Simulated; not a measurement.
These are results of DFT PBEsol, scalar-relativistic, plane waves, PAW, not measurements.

Plane waves to 420 eV, a k mesh through Γ of 16×8×14 on the computed 2-atom cell and Gaussian smearing (0.10 eV); no spin polarisation.

Structure with the computed forces (eV/Å) in the last three columns:

```xyz
2
Lattice="2.6751 0.0000 0.0000 0.0000 5.2695 0.0000 0.0000 0.0000 2.8221" Properties=species:S:1:pos:R:3:forces:R:3 pbc="T T T" pressure_GPa=-3.62
Ga    0.0000    2.6797    1.8326    0.0000   -0.0710    0.0540
As    0.0000    0.0000    0.0017    0.0000    0.0710   -0.0540
```

Stress tensor (GPa, compression positive):

```
-3.14  0.00  0.00
 0.00 -3.74  0.15
 0.00  0.15 -3.97
```

This form isn't the usual stable structure of the compound.

Run time: the PBEsol single point behind this (2 atoms in its input) took 20 s of wall time on one thread (processor not recorded). The program was a development build.
